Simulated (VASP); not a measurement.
Write the native input for VASP 6.6.1 that does the following.

```yaml
Task: single point
Functional: PBE
Potentials_or_basis: VASP PAW PBE potentials, release 64 (Se, Mg)
Cutoff: 520 eV
k_mesh: 8 × 8 × 8
Occupations: fermi-dirac, width 0.05 eV
Spin: no spin polarisation
Further_INCAR_settings: ALGO = Normal; EDIFF = 1e-07; NBANDS = 11
```

The structure of MgSe lies in POSCAR:

```
MgSe
1.0
    0.0000000000      2.9689276942      2.9689276942
    2.9689276942      0.0000000000      2.9689276942
    2.9689276942      2.9689276942      0.0000000000
Se Mg
1 1
Direct
    0.7443620000      0.7513440000      0.7508200000
   -0.0042110000      0.0054250000      0.0075020000
```

The cell comes from a database or a generator and needn't be the stable form of this composition.

The cell isn't the ideal one: atoms moved at random, drawn with an rms of 0.05 Å.

These files were run (other wordings do the same):

INCAR

```
PREC = Accurate ; ENCUT = 520
EDIFF = 1E-7 ; ISMEAR = -1
SIGMA = 0.05 ; LREAL = False
LASPH = True ; NELM = 80
ALGO = Normal ; ISIF = 2
LWAVE = False ; LCHARG = True
GGA = PE ; LELF = True
LVHAR = True ; NBANDS = 11
```

KPOINTS

```
regular mesh
0
Gamma
  8 8 8
```

Potentials or basis: VASP PAW PBE potentials, release 64 (Se, Mg).

Command:

```console
$ cat potpaw_PBE.64/Se/POTCAR potpaw_PBE.64/Mg/POTCAR > POTCAR
$ mpirun -np 1 vasp_std > vasp.out
```

It gave:

```json
{"Pressure": "1.4 GPa", "Largest force": "0.207 eV/Å", "Band gap on the k mesh": "2.60 eV, direct"}
```

Wall time 69 s on 1 thread of Intel(R) Xeon(R) Platinum 8488C (Sapphire Rapids), on a shared host, peak memory 0.3 GiB.
